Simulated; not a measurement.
The system is Mo2C.

```xyz
3
Lattice="3.0560 0.0000 0.0000 -1.5280 2.6466 0.0000 0.0000 0.0000 4.6390" Properties=species:S:1:pos:R:3 pbc="T T T"
Mo    1.5280    0.8822    3.4803
Mo    0.0000    1.7644    1.1587
C     0.0000    0.0000    2.3195
```

The cell comes from a database or a generator and needn't be the stable form of this composition.

- Program: an electronic-structure code
- Task: single point
- Functional: PBE
- Potentials or basis: built-in PAW
- Cutoff: 420 eV (not typed: the program's choice for these potentials)
- k mesh: 10 × 10 × 6
- Occupations: fermi-dirac, width 0.05 eV
- Spin: no spin polarisation

On this cell: pressure 2.0 GPa; largest force 0.050 eV/Å; band gap on the k mesh none (metal or under the smearing width).

The same run follows on a disturbed copy (atoms moved at random, drawn with an rms of 0.05 Å):

```
Mo C
1.0
     3.05605    0.00000    0.00000
    -1.52802    2.64662    0.00000
     0.00000    0.00000    4.63896
Mo C
2 1
Direct
  0.66399 0.32570 0.75906
  0.33366 0.67430 0.24606
  0.01016 0.01320 0.50049
```

Task: What does the disturbed cell give?

Result: The energy (extrapolated to zero smearing) moves by +11.9 meV/atom; pressure 0.0 GPa; largest force 0.939 eV/Å; band gap on the k mesh none (metal or under the smearing width).

Forces in eV/Å, atoms in the order of the input:
```
Mo   0.030  0.428 -0.835
Mo   0.173  0.020  0.713
C   -0.203 -0.448  0.122
```

Stress tensor (GPa, compression positive):
```
-0.66 -0.16 -0.41
-0.16 -1.33  1.11
-0.41  1.11  1.93
```

Run times: of two timed runs behind this (PBE single point; inputs of 3 atoms), the shorter took 3.9 s of wall time and the longer 14 s, on 2 threads of Intel Xeon at 2.7 GHz. Launch command: `dft run input.yaml --threads 2 --pin off --max-ram 5120MiB --backend cpu --events-out ev --progress --plain --runs-dir out`. The hosts were shared with other jobs. The program was a development build.
